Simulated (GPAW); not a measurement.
# AlRh (Pm-3m) in GPAW: a series of runs

Aim: see how the results for AlRh move with the level of theory and the settings. Levels: PBEsol, PBEsol+D3, PBEsol+D3(BJ), PBEsol+D3(BJ)+ATM, PBEsol+D4. Tasks: relaxation of cell and atoms.

Everything below comes from runs of GPAW 26.7.0. Logs are shortened: lines on timing, memory, paths and dates and some standing lists are left out, and cuts for length are marked. The log counts tension as positive stress, the text compression.

### 1 Starting point

The structure is cubic, space group Pm-3m (No. 221). Conventional cell: a = 2.977 Å, b = 2.977 Å, c = 2.977 Å, α = 90.00°, β = 90.00°, γ = 90.00°. Around Rh (site symmetry m-3m) lie 8 Al at 2.58 Å. Around Al (site symmetry m-3m) lie 8 Rh at 2.58 Å.

The cell comes from a database or a generator and needn't be the stable form of this composition.

### 2 Relaxation of cell and atoms, PBEsol

run.py

```python
from ase import Atoms
from ase.filters import FrechetCellFilter
from ase.io import write
from ase.optimize import BFGS
from gpaw import GPAW, PW, setup_paths

setup_paths.insert(0, '.')

atoms = Atoms(['Rh', 'Al'],
              cell=[[2.97732247, 0.0, 0.0],
                    [0.0, 2.97732247, 0.0],
                    [0.0, 0.0, 2.97732247]],
              scaled_positions=[[0.5, 0.5, 0.5],
                                [0.0, 0.0, 0.0]],
              pbc=True)

calc = GPAW(mode=PW(600),
            xc='PBEsol',
            kpts={'size': (9, 9, 9), 'gamma': True},
            occupations={'name': 'fermi-dirac', 'width': 0.05},
            nbands=19,
            convergence={'density': 1e-05, 'forces': 0.0001},
            maxiter=150,
            txt='gpaw.txt')
atoms.calc = calc
opt = BFGS(FrechetCellFilter(atoms), trajectory='relax.traj', logfile='-')
done = opt.run(fmax=0.02, steps=60)
calc.write('gs.gpw')
write('result.traj', atoms)
print('Converged:', done)
print('Cell:', atoms.cell.cellpar().round(4))
print('Volume:', round(atoms.get_volume(), 4))
print(atoms.get_scaled_positions().round(5))
```

Potentials or basis: PAW data sets generated in the run's folder for this functional, pw.

On the command line:

```
gpaw-setup -f PBEsol Al Rh
OMP_NUM_THREADS=1 python run.py
```

gpaw.txt:

```text
__  _  _
 | _ |_)|_||  |
 |__||  | ||/\| - 26.7.0

Input parameters:
  mode=PW(ecut=600.0),
  convergence={'density': 1e-05, 'forces': 0.0001},
  kpts=MonkhorstPack(size=(9, 9, 9), gamma=True),
  maxiter=150,
  nbands=19,
  occupations=Occupations(name='fermi-dirac', width=0.05),
  xc=XC(name='PBEsol')

Diagonalizing LCAO Hamiltonian
Converting LCAO to pw mode
   .------.
  /|      |
 * |      |
 | |  Rh  |
 | .------.
 |/      /
 Al-----*

Atoms  # Å, Bohr magnetons
|   | symbol |        x |        y |        z |    initial magnetic moments |
|---|--------|----------|----------|----------|-----------------------------|
| 0 |     Rh | 1.488661 | 1.488661 | 1.488661 | ( 0.0000,  0.0000,  0.0000) |
| 1 |     Al | 0.000000 | 0.000000 | 0.000000 | ( 0.0000,  0.0000,  0.0000) |

Unit cell  # Å
| periodic |        x |        y |        z |  lengths |    angles |
|----------|----------|----------|----------|----------|-----------|
|      yes | 2.977322 | 0.000000 | 0.000000 | 2.977322 | 90.000000 |
|      yes | 0.000000 | 2.977322 | 0.000000 | 2.977322 | 90.000000 |
|      yes | 0.000000 | 0.000000 | 2.977322 | 2.977322 | 90.000000 |

Number of symmetries: 48
Symmetry operations  # r_c * U_cc + t_c -> r_c
|    | kind |            matrix            |
|----|------|------------------------------|
|  0 |  E   |  1, 0, 0,  0, 1, 0,  0, 0, 1 |
|  1 |  σ   |  1, 0, 0,  0, 1, 0,  0, 0,-1 |
|  2 |  σ   |  1, 0, 0,  0, 0, 1,  0, 1, 0 |
|  3 |  C4  |  1, 0, 0,  0, 0, 1,  0,-1, 0 |
|  4 |  C4  |  1, 0, 0,  0, 0,-1,  0, 1, 0 |
|  5 |  σ   |  1, 0, 0,  0, 0,-1,  0,-1, 0 |
|  6 |  σ   |  1, 0, 0,  0,-1, 0,  0, 0, 1 |
|  7 |  C2  |  1, 0, 0,  0,-1, 0,  0, 0,-1 |
|  8 |  σ   |  0, 1, 0,  1, 0, 0,  0, 0, 1 |
|  9 |  C2  |  0, 1, 0,  1, 0, 0,  0, 0,-1 |
| 10 |  C3  |  0, 1, 0,  0, 0, 1,  1, 0, 0 |
| 11 |  S6  |  0, 1, 0,  0, 0, 1, -1, 0, 0 |
| 12 |  S6  |  0, 1, 0,  0, 0,-1,  1, 0, 0 |
| 13 |  C3  |  0, 1, 0,  0, 0,-1, -1, 0, 0 |
| 14 |  C4  |  0, 1, 0, -1, 0, 0,  0, 0, 1 |
| 15 |  S4  |  0, 1, 0, -1, 0, 0,  0, 0,-1 |
| 16 |  C3  |  0, 0, 1,  1, 0, 0,  0, 1, 0 |
| 17 |  S6  |  0, 0, 1,  1, 0, 0,  0,-1, 0 |
| 18 |  σ   |  0, 0, 1,  0, 1, 0,  1, 0, 0 |
| 19 |  C4  |  0, 0, 1,  0, 1, 0, -1, 0, 0 |
| 20 |  C2  |  0, 0, 1,  0,-1, 0,  1, 0, 0 |
| 21 |  S4  |  0, 0, 1,  0,-1, 0, -1, 0, 0 |
| 22 |  S6  |  0, 0, 1, -1, 0, 0,  0, 1, 0 |
| 23 |  C3  |  0, 0, 1, -1, 0, 0,  0,-1, 0 |
| 24 |  S6  |  0, 0,-1,  1, 0, 0,  0, 1, 0 |
| 25 |  C3  |  0, 0,-1,  1, 0, 0,  0,-1, 0 |
| 26 |  C4  |  0, 0,-1,  0, 1, 0,  1, 0, 0 |
| 27 |  σ   |  0, 0,-1,  0, 1, 0, -1, 0, 0 |
| 28 |  S4  |  0, 0,-1,  0,-1, 0,  1, 0, 0 |
| 29 |  C2  |  0, 0,-1,  0,-1, 0, -1, 0, 0 |
| 30 |  C3  |  0, 0,-1, -1, 0, 0,  0, 1, 0 |
| 31 |  S6  |  0, 0,-1, -1, 0, 0,  0,-1, 0 |
| 32 |  C4  |  0,-1, 0,  1, 0, 0,  0, 0, 1 |
| 33 |  S4  |  0,-1, 0,  1, 0, 0,  0, 0,-1 |
| 34 |  S6  |  0,-1, 0,  0, 0, 1,  1, 0, 0 |
| 35 |  C3  |  0,-1, 0,  0, 0, 1, -1, 0, 0 |
| 36 |  C3  |  0,-1, 0,  0, 0,-1,  1, 0, 0 |
| 37 |  S6  |  0,-1, 0,  0, 0,-1, -1, 0, 0 |
| 38 |  σ   |  0,-1, 0, -1, 0, 0,  0, 0, 1 |
| 39 |  C2  |  0,-1, 0, -1, 0, 0,  0, 0,-1 |
| 40 |  σ   | -1, 0, 0,  0, 1, 0,  0, 0, 1 |
| 41 |  C2  | -1, 0, 0,  0, 1, 0,  0, 0,-1 |
| 42 |  C2  | -1, 0, 0,  0, 0, 1,  0, 1, 0 |
| 43 |  S4  | -1, 0, 0,  0, 0, 1,  0,-1, 0 |
| 44 |  S4  | -1, 0, 0,  0, 0,-1,  0, 1, 0 |
| 45 |  C2  | -1, 0, 0,  0, 0,-1,  0,-1, 0 |
| 46 |  C2  | -1, 0, 0,  0,-1, 0,  0, 0, 1 |
| 47 |  i   | -1, 0, 0,  0,-1, 0,  0, 0,-1 |
[... 166 lines left out ...]
Fermi level: 10.919
Eigenvalues  # (at kpt = [0.000, 0.000, 0.000])
| band index |      eig [eV] | occ [0-2] |
|------------|---------------|-----------|
|          0 |       -35.688 |     2.000 |
|          1 |       -35.688 |     2.000 |
|          2 |       -35.688 |     2.000 |
|          3 |         0.120 |     2.000 |
|          4 |         6.015 |     2.000 |
|          5 |         6.015 |     2.000 |
[... 9 lines left out ...]
|         15 |        30.625 |     0.000 |
|         16 |        30.625 |     0.000 |
|        ... |               |           |
|         18 |        31.617 |     0.000 |

No gap
No difference between direct/indirect transitions

Stress tensor  # eV/Ang^3
|         x |         y |         z |
|-----------|-----------|-----------|
| -0.004475 |  0.000000 |  0.000000 |
|  0.000000 | -0.004475 |  0.000000 |
|  0.000000 |  0.000000 | -0.004475 |

Forces  # eV/Ang
|       x |       y |       z |
|---------|---------|---------|
| 0.00000 | 0.00000 | 0.00000 |  # Rh   0
| 0.00000 | 0.00000 | 0.00000 |  # Al   1

Interpolating wave functions to new cell
   .------.
  /|      |
 * |      |
 | |  Rh  |
 | .------.
 |/      /
 Al-----*

Atoms  # Å, Bohr magnetons
|   | symbol |        x |        y |        z |    initial magnetic moments |
|---|--------|----------|----------|----------|-----------------------------|
| 0 |     Rh | 1.489289 | 1.489289 | 1.489289 | ( 0.0000,  0.0000,  0.0000) |
| 1 |     Al | 0.000000 | 0.000000 | 0.000000 | ( 0.0000,  0.0000,  0.0000) |

Unit cell  # Å
| periodic |        x |        y |        z |  lengths |    angles |
|----------|----------|----------|----------|----------|-----------|
|      yes | 2.978579 | 0.000000 | 0.000000 | 2.978579 | 90.000000 |
|      yes | 0.000000 | 2.978579 | 0.000000 | 2.978579 | 90.000000 |
|      yes | 0.000000 | 0.000000 | 2.978579 | 2.978579 | 90.000000 |

Number of symmetries: 48
Symmetry operations  # r_c * U_cc + t_c -> r_c
|    | kind |            matrix            |
|----|------|------------------------------|
|  0 |  E   |  1, 0, 0,  0, 1, 0,  0, 0, 1 |
|  1 |  σ   |  1, 0, 0,  0, 1, 0,  0, 0,-1 |
|  2 |  σ   |  1, 0, 0,  0, 0, 1,  0, 1, 0 |
|  3 |  C4  |  1, 0, 0,  0, 0, 1,  0,-1, 0 |
|  4 |  C4  |  1, 0, 0,  0, 0,-1,  0, 1, 0 |
|  5 |  σ   |  1, 0, 0,  0, 0,-1,  0,-1, 0 |
|  6 |  σ   |  1, 0, 0,  0,-1, 0,  0, 0, 1 |
|  7 |  C2  |  1, 0, 0,  0,-1, 0,  0, 0,-1 |
|  8 |  σ   |  0, 1, 0,  1, 0, 0,  0, 0, 1 |
|  9 |  C2  |  0, 1, 0,  1, 0, 0,  0, 0,-1 |
| 10 |  C3  |  0, 1, 0,  0, 0, 1,  1, 0, 0 |
| 11 |  S6  |  0, 1, 0,  0, 0, 1, -1, 0, 0 |
| 12 |  S6  |  0, 1, 0,  0, 0,-1,  1, 0, 0 |
| 13 |  C3  |  0, 1, 0,  0, 0,-1, -1, 0, 0 |
| 14 |  C4  |  0, 1, 0, -1, 0, 0,  0, 0, 1 |
| 15 |  S4  |  0, 1, 0, -1, 0, 0,  0, 0,-1 |
| 16 |  C3  |  0, 0, 1,  1, 0, 0,  0, 1, 0 |
| 17 |  S6  |  0, 0, 1,  1, 0, 0,  0,-1, 0 |
| 18 |  σ   |  0, 0, 1,  0, 1, 0,  1, 0, 0 |
| 19 |  C4  |  0, 0, 1,  0, 1, 0, -1, 0, 0 |
| 20 |  C2  |  0, 0, 1,  0,-1, 0,  1, 0, 0 |
| 21 |  S4  |  0, 0, 1,  0,-1, 0, -1, 0, 0 |
| 22 |  S6  |  0, 0, 1, -1, 0, 0,  0, 1, 0 |
| 23 |  C3  |  0, 0, 1, -1, 0, 0,  0,-1, 0 |
| 24 |  S6  |  0, 0,-1,  1, 0, 0,  0, 1, 0 |
| 25 |  C3  |  0, 0,-1,  1, 0, 0,  0,-1, 0 |
| 26 |  C4  |  0, 0,-1,  0, 1, 0,  1, 0, 0 |
| 27 |  σ   |  0, 0,-1,  0, 1, 0, -1, 0, 0 |
| 28 |  S4  |  0, 0,-1,  0,-1, 0,  1, 0, 0 |
| 29 |  C2  |  0, 0,-1,  0,-1, 0, -1, 0, 0 |
| 30 |  C3  |  0, 0,-1, -1, 0, 0,  0, 1, 0 |
| 31 |  S6  |  0, 0,-1, -1, 0, 0,  0,-1, 0 |
| 32 |  C4  |  0,-1, 0,  1, 0, 0,  0, 0, 1 |
| 33 |  S4  |  0,-1, 0,  1, 0, 0,  0, 0,-1 |
| 34 |  S6  |  0,-1, 0,  0, 0, 1,  1, 0, 0 |
| 35 |  C3  |  0,-1, 0,  0, 0, 1, -1, 0, 0 |
| 36 |  C3  |  0,-1, 0,  0, 0,-1,  1, 0, 0 |
| 37 |  S6  |  0,-1, 0,  0, 0,-1, -1, 0, 0 |
| 38 |  σ   |  0,-1, 0, -1, 0, 0,  0, 0, 1 |
| 39 |  C2  |  0,-1, 0, -1, 0, 0,  0, 0,-1 |
| 40 |  σ   | -1, 0, 0,  0, 1, 0,  0, 0, 1 |
| 41 |  C2  | -1, 0, 0,  0, 1, 0,  0, 0,-1 |
| 42 |  C2  | -1, 0, 0,  0, 0, 1,  0, 1, 0 |
| 43 |  S4  | -1, 0, 0,  0, 0, 1,  0,-1, 0 |
| 44 |  S4  | -1, 0, 0,  0, 0,-1,  0, 1, 0 |
| 45 |  C2  | -1, 0, 0,  0, 0,-1,  0,-1, 0 |
| 46 |  C2  | -1, 0, 0,  0,-1, 0,  0, 0, 1 |
| 47 |  i   | -1, 0, 0,  0,-1, 0,  0, 0,-1 |
[... 163 lines left out ...]
Fermi level: 10.899
Eigenvalues  # (at kpt = [0.000, 0.000, 0.000])
| band index |      eig [eV] | occ [0-2] |
|------------|---------------|-----------|
|          0 |       -35.703 |     2.000 |
|          1 |       -35.703 |     2.000 |
|          2 |       -35.703 |     2.000 |
|          3 |         0.110 |     2.000 |
|          4 |         6.005 |     2.000 |
|          5 |         6.005 |     2.000 |
[... 9 lines left out ...]
|         15 |        30.599 |     0.000 |
|         16 |        30.599 |     0.000 |
|        ... |               |           |
|         18 |        31.584 |     0.000 |

No gap
No difference between direct/indirect transitions

Stress tensor  # eV/Ang^3
|         x |         y |         z |
|-----------|-----------|-----------|
| -0.002807 |  0.000000 |  0.000000 |
|  0.000000 | -0.002807 |  0.000000 |
|  0.000000 |  0.000000 | -0.002807 |

Forces  # eV/Ang
|       x |       y |       z |
|---------|---------|---------|
| 0.00000 | 0.00000 | 0.00000 |  # Rh   0
| 0.00000 | 0.00000 | 0.00000 |  # Al   1

Interpolating wave functions to new cell

           Rh

       Al

Atoms  # Å, Bohr magnetons
|   | symbol |         x |         y |        z |    initial magnetic moments |
|---|--------|-----------|-----------|----------|-----------------------------|
| 0 |     Rh |  1.490350 |  1.490350 | 1.490350 | ( 0.0000,  0.0000,  0.0000) |
| 1 |     Al | -0.000000 | -0.000000 | 0.000000 | ( 0.0000,  0.0000,  0.0000) |

Unit cell  # Å
| periodic |         x |         y |        z |  lengths |    angles |
|----------|-----------|-----------|----------|----------|-----------|
|      yes |  2.980701 | -0.000000 | 0.000000 | 2.980701 | 90.000000 |
|      yes |  0.000000 |  2.980701 | 0.000000 | 2.980701 | 90.000000 |
|      yes | -0.000000 |  0.000000 | 2.980701 | 2.980701 | 90.000000 |

Number of symmetries: 48
Symmetry operations  # r_c * U_cc + t_c -> r_c
|    | kind |            matrix            |
|----|------|------------------------------|
|  0 |  E   |  1, 0, 0,  0, 1, 0,  0, 0, 1 |
|  1 |  σ   |  1, 0, 0,  0, 1, 0,  0, 0,-1 |
|  2 |  σ   |  1, 0, 0,  0, 0, 1,  0, 1, 0 |
|  3 |  C4  |  1, 0, 0,  0, 0, 1,  0,-1, 0 |
|  4 |  C4  |  1, 0, 0,  0, 0,-1,  0, 1, 0 |
|  5 |  σ   |  1, 0, 0,  0, 0,-1,  0,-1, 0 |
|  6 |  σ   |  1, 0, 0,  0,-1, 0,  0, 0, 1 |
|  7 |  C2  |  1, 0, 0,  0,-1, 0,  0, 0,-1 |
|  8 |  σ   |  0, 1, 0,  1, 0, 0,  0, 0, 1 |
|  9 |  C2  |  0, 1, 0,  1, 0, 0,  0, 0,-1 |
| 10 |  C3  |  0, 1, 0,  0, 0, 1,  1, 0, 0 |
| 11 |  S6  |  0, 1, 0,  0, 0, 1, -1, 0, 0 |
| 12 |  S6  |  0, 1, 0,  0, 0,-1,  1, 0, 0 |
| 13 |  C3  |  0, 1, 0,  0, 0,-1, -1, 0, 0 |
| 14 |  C4  |  0, 1, 0, -1, 0, 0,  0, 0, 1 |
| 15 |  S4  |  0, 1, 0, -1, 0, 0,  0, 0,-1 |
| 16 |  C3  |  0, 0, 1,  1, 0, 0,  0, 1, 0 |
| 17 |  S6  |  0, 0, 1,  1, 0, 0,  0,-1, 0 |
| 18 |  σ   |  0, 0, 1,  0, 1, 0,  1, 0, 0 |
| 19 |  C4  |  0, 0, 1,  0, 1, 0, -1, 0, 0 |
| 20 |  C2  |  0, 0, 1,  0,-1, 0,  1, 0, 0 |
| 21 |  S4  |  0, 0, 1,  0,-1, 0, -1, 0, 0 |
| 22 |  S6  |  0, 0, 1, -1, 0, 0,  0, 1, 0 |
| 23 |  C3  |  0, 0, 1, -1, 0, 0,  0,-1, 0 |
| 24 |  S6  |  0, 0,-1,  1, 0, 0,  0, 1, 0 |
| 25 |  C3  |  0, 0,-1,  1, 0, 0,  0,-1, 0 |
| 26 |  C4  |  0, 0,-1,  0, 1, 0,  1, 0, 0 |
| 27 |  σ   |  0, 0,-1,  0, 1, 0, -1, 0, 0 |
| 28 |  S4  |  0, 0,-1,  0,-1, 0,  1, 0, 0 |
| 29 |  C2  |  0, 0,-1,  0,-1, 0, -1, 0, 0 |
| 30 |  C3  |  0, 0,-1, -1, 0, 0,  0, 1, 0 |
| 31 |  S6  |  0, 0,-1, -1, 0, 0,  0,-1, 0 |
| 32 |  C4  |  0,-1, 0,  1, 0, 0,  0, 0, 1 |
| 33 |  S4  |  0,-1, 0,  1, 0, 0,  0, 0,-1 |
| 34 |  S6  |  0,-1, 0,  0, 0, 1,  1, 0, 0 |
| 35 |  C3  |  0,-1, 0,  0, 0, 1, -1, 0, 0 |
| 36 |  C3  |  0,-1, 0,  0, 0,-1,  1, 0, 0 |
| 37 |  S6  |  0,-1, 0,  0, 0,-1, -1, 0, 0 |
| 38 |  σ   |  0,-1, 0, -1, 0, 0,  0, 0, 1 |
| 39 |  C2  |  0,-1, 0, -1, 0, 0,  0, 0,-1 |
| 40 |  σ   | -1, 0, 0,  0, 1, 0,  0, 0, 1 |
| 41 |  C2  | -1, 0, 0,  0, 1, 0,  0, 0,-1 |
| 42 |  C2  | -1, 0, 0,  0, 0, 1,  0, 1, 0 |
| 43 |  S4  | -1, 0, 0,  0, 0, 1,  0,-1, 0 |
| 44 |  S4  | -1, 0, 0,  0, 0,-1,  0, 1, 0 |
| 45 |  C2  | -1, 0, 0,  0, 0,-1,  0,-1, 0 |
| 46 |  C2  | -1, 0, 0,  0,-1, 0,  0, 0, 1 |
| 47 |  i   | -1, 0, 0,  0,-1, 0,  0, 0,-1 |
[... 164 lines left out ...]
Fermi level: 10.867
Eigenvalues  # (at kpt = [0.000, 0.000, 0.000])
| band index |      eig [eV] | occ [0-2] |
|------------|---------------|-----------|
|          0 |       -35.730 |     2.000 |
|          1 |       -35.730 |     2.000 |
|          2 |       -35.730 |     2.000 |
|          3 |         0.094 |     2.000 |
|          4 |         5.988 |     2.000 |
|          5 |         5.988 |     2.000 |
[... 9 lines left out ...]
|         15 |        30.554 |     0.000 |
|         16 |        30.554 |     0.000 |
|        ... |               |           |
|         18 |        31.529 |     0.000 |

No gap
No difference between direct/indirect transitions

Stress tensor  # eV/Ang^3
|         x |         y |         z |
|-----------|-----------|-----------|
| -0.000009 |  0.000000 |  0.000000 |
|  0.000000 | -0.000009 |  0.000000 |
|  0.000000 |  0.000000 | -0.000009 |

Forces  # eV/Ang
|        x |        y |        z |
|----------|----------|----------|
| -0.00000 | -0.00000 | -0.00000 |  # Rh   0
| -0.00000 | -0.00000 |  0.00000 |  # Al   1

# Writing to gs.gpw (mode='')
```

Wall time 38 s (1 thread of Arm Neoverse V1, shared host); peak memory 0.16 GiB.

Results:

| Property | Result |
| --- | --- |
| Free energy | -14.3858 eV |
| Relaxed volume | 13.24 Å³/atom |
| Relaxed cell | a = 2.981 Å, b = 2.981 Å, c = 2.981 Å, α = 90.00°, β = 90.00°, γ = 90.00° |
| Space group after relaxing (to 0.05 Å) | Pm-3m (No. 221) |
| Energy gained by relaxing | 0.1 meV/atom |
| Ionic steps | 3 |
| Pressure after relaxing | 0.0 GPa |
| Band gap on the k mesh | none (metal or under the smearing width) |

The path:
| step | energy change (eV) | largest force (eV/Å) | pressure (GPa) | volume (Å³) |
| --- | --- | --- | --- | --- |
| 1 | 0.0000 | 0.0000 | 0.72 | 26.39 |
| 2 | -0.0001 | 0.0000 | 0.45 | 26.43 |
| 3 | -0.0002 | 0.0000 | 0.00 | 26.48 |

Final structure:
```
CELL_PARAMETERS angstrom
2.98070 0.00000 0.00000
0.00000 2.98070 0.00000
0.00000 0.00000 2.98070
ATOMIC_POSITIONS crystal
Rh 0.50000 0.50000 0.50000
Al 0.00000 0.00000 0.00000
```

Caveat: the real-space grid changes only in steps as the cell moves.

(Continued in part 2 of 2.)
